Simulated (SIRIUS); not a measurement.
# TiAs under changes of volume

One of the cells (17.663 Å³/atom); the others are scaled copies at fixed shape and fractional positions:

```
CELL_PARAMETERS angstrom
3.68019 0.00000 0.00000
-1.84009 3.18714 0.00000
0.00000 0.00000 6.02367
ATOMIC_POSITIONS crystal
As 0.33333 0.66667 0.25000
As 0.66667 0.33333 0.75000
Ti 0.00000 0.00000 0.00000
Ti 0.00000 0.00000 0.50000
```

The cell is a database's computed one.

| Property | Result |
| --- | --- |
| Program | SIRIUS 7.12.0 |
| Functional | PBEsol |
| Potentials or basis | PseudoDojo 0.4.1 PBEsol standard (scalar relativistic) |
| Cutoff | 1152 eV |
| Density cutoff | 4606 eV |
| k mesh | 8 × 8 × 5 |
| Occupations | fermi-dirac, width 0.05 eV |
| Spin | no spin polarisation |

```tsv
volume (Å³/atom)	energy over the lowest point (meV/atom)	pressure (GPa)
16.603	7.19	4.6
16.957	0.46	1.6
17.310	0.00	-1.1
17.663	?	?
18.017	15.38	-5.7
18.370	30.13	-7.6
18.723	48.93	-9.4
```

Question: What does the run at 17.663 Å³/atom give?

Answer: Energy over the lowest point 5.17 meV/atom; pressure -3.5 GPa.

Worked out: A Birch-Murnaghan fit of order 3 (a polynomial in V^(-2/3)) to the other rows has its minimum at 17.16 Å³/atom with B0 = V·E''(V) = 129 GPa and B' = 4.2 at fixed shape and positions, which overstates the stiffness. It gives 5.15 meV/atom at 17.663 Å³/atom, against the run's 5.17, and -dE/dV = -3.5 GPa, against -3.5.

Energies are extrapolated to zero smearing.

Run times: 7 timed runs behind this (PBEsol single point; inputs of 4 atoms) took 2.5 to 4.5 min of wall time each (median 3.6 min), on 4 threads of Intel Xeon at 2.5 GHz (Skylake/Cascade Lake). The hosts were shared with other jobs, which can slow a run.
